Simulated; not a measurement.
The system is Li2O.

```
CELL_PARAMETERS angstrom
0.00000 2.32685 2.32685
2.32685 0.00000 2.32685
2.32685 2.32685 0.00000
ATOMIC_POSITIONS crystal
O 0.00000 0.00000 0.00000
Li 0.25000 0.25000 0.25000
Li 0.75000 0.75000 0.75000
```

The cell comes from a database or a generator and needn't be the stable form of this composition.

Base run:

| Item | Value |
| --- | --- |
| Program | unnamed code |
| Functional | PBEsol |
| Potentials or basis | all-electron LAPW, scalar-relativistic |
| Cutoff | 253 eV (chosen from the basis error) |
| Basis error allowed | 0.002 eV/atom |
| k mesh | 10 × 10 × 10 |
| Occupations | fermi-dirac, width 0.05 eV |
| Spin | no spin polarisation |

Its results: band gap on the k mesh 4.79 eV, indirect (least direct gap 5.00 eV); pressure -3.7 GPa.

Question: After a change of settings the same cell gave: band gap on the k mesh 4.94 eV, indirect (least direct gap 5.10 eV); pressure -1.4 GPa. Which change was it?
A. functional from PBEsol to PBE
B. functional from PBEsol to r2SCAN
C. functional from PBEsol to LDA

Answer: A.

PBE binds less tightly than PBEsol, so the same cell stands under more pressure.

Wall times with 3 atoms in the input: LDA band structure, 2.9 s; PBEsol band structure, 2.9 s; PBE band structure, 2.9 s; r2SCAN band structure, 3.6 s. They ran on 2 threads of Arm Neoverse V1. This isn't a like-for-like benchmark. The hosts were shared with other jobs. The program was a development build.
